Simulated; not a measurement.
Crystal: NbAl3.

```
Nb Al
1.0
    -1.91698    1.91698    4.29245
     1.91698   -1.91698    4.29245
     1.91698    1.91698   -4.29245
Nb Al
1 3
Direct
  0.00000 0.00000 0.00000
  0.25000 0.75000 0.50000
  0.75000 0.25000 0.50000
  0.50000 0.50000 0.00000
```

The cell comes from a database or a generator and needn't be the stable form of this composition.

Base run:

* Program: an electronic-structure code
* Functional: PBEsol
* Potentials or basis: all-electron LAPW, non-relativistic
* Cutoff: 190 eV (chosen from the basis error)
* Basis error allowed: 0.002 eV/atom
* k mesh: 10 × 10 × 10
* Occupations: fermi-dirac, width 0.05 eV
* Spin: no spin polarisation

Its results: pressure -0.6 GPa.

Problem. The run is repeated on the same cell with these changes: potentials or basis from all-electron LAPW, non-relativistic to all-electron LAPW, scalar-relativistic. What comes out?

Solution. Pressure -1.0 GPa.

Caveats: relativity is left out, which matters for the heavier elements (some runs).

Cost: of two timed runs behind this (PBEsol band structure; inputs of 4 atoms), the shorter needed 27 s of wall time and the longer 28 s, on 2 threads of Arm Neoverse V1. The hosts were shared with other jobs. The program was a development build.
